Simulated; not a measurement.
BaO2:

```
CELL_PARAMETERS angstrom
-1.90080 1.90080 3.38930
1.90080 -1.90080 3.38930
1.90080 1.90080 -3.38930
ATOMIC_POSITIONS crystal
Ba 0.00000 0.00000 0.00000
O 0.60930 0.60930 0.00000
O 0.39070 0.39070 0.00000
```

Program: an electronic-structure code. Alike in all runs: potentials or basis built-in PAW; no spin polarisation; cell as given; k mesh 10 × 10 × 10.

Task: Order these runs on this cell by their band gap on the k mesh, lowest first.
A. level PBE; cutoff (eV) 420; smearing gaussian 0.029 eV
B. level r2SCAN; cutoff (eV) 500; smearing fermi-dirac 0.05 eV; points for each segment of the path 14
C. level BLYP; cutoff (eV) 420; smearing fermi-dirac 0.05 eV; points for each segment of the path 14

Result: A (2.26 eV), C (2.46 eV), B (2.69 eV).

Caveats: spin-orbit coupling is left out, which moves the levels of the heavy elements.

A k mesh can miss the band edges.

Time and hardware: 3 timed runs behind this (inputs of 3 atoms) took 3.4 to 12 s of wall time each, on one thread of Intel Xeon at 2.3 GHz. The hosts were shared, so the times are rough. The program was a development build.
